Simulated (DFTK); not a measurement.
# NaI under changes of volume

One of the cells (33.899 Å³/atom); the others are scaled copies at fixed shape and fractional positions:

```
I Na
1.0
     0.00000    3.23640    3.23640
     3.23640    0.00000    3.23640
     3.23640    3.23640    0.00000
I Na
1 1
Direct
  0.50000 0.50000 0.50000
  0.00000 0.00000 0.00000
```

```yaml
Program: DFTK 0.8.2
Functional: PBE
Potentials_or_basis: dojo.nc.sr.pbe.v0_4_1.standard.upf (PBE)
Cutoff: 1197 eV
k_mesh: 7 × 7 × 7
Occupations: fermi-dirac, width 0.05 eV
Spin: no spin polarisation
```

```csv
volume (Å³/atom),energy over the lowest point (meV/atom),pressure (GPa),gap on the mesh (eV)
31.865,13.79,1.6,3.81
32.543,7.79,1.2,3.75
33.221,3.62,0.8,3.69
33.899,1.08,0.4,3.64
34.577,0.00,0.1,3.59
35.255,0.27,-0.2,3.54
35.933,?,?,?
```

Q: What does the run at 35.933 Å³/atom give?

A: Energy over the lowest point 1.64 meV/atom; pressure -0.5 GPa; gap on the mesh 3.49 eV.

Worked out: A Birch-Murnaghan fit of order 3 (a polynomial in V^(-2/3)) to the other rows has its minimum at 34.77 Å³/atom with B0 = V·E''(V) = 15.6 GPa and B' = 4.3. It gives 1.73 meV/atom at 35.933 Å³/atom, against the run's 1.64, and -dE/dV = -0.5 GPa, against -0.5. A straight line through the other rows of the gap, of slope -2.66 eV per unit of ln V (its deformation potential), extrapolates to 3.49 eV, against the run's 3.49.

Energies are extrapolated to zero smearing.

Caveats: spin-orbit coupling is left out, which moves the levels of the heavy elements.

Cost: 7 timed runs behind this (PBE single point; inputs of 2 atoms) took 54 to 69 s of wall time each (median 57 s), on one thread of Intel Xeon Platinum 8488C (Sapphire Rapids). Launch command: `julia --threads=1 run.jl`. The hosts were shared with other jobs.
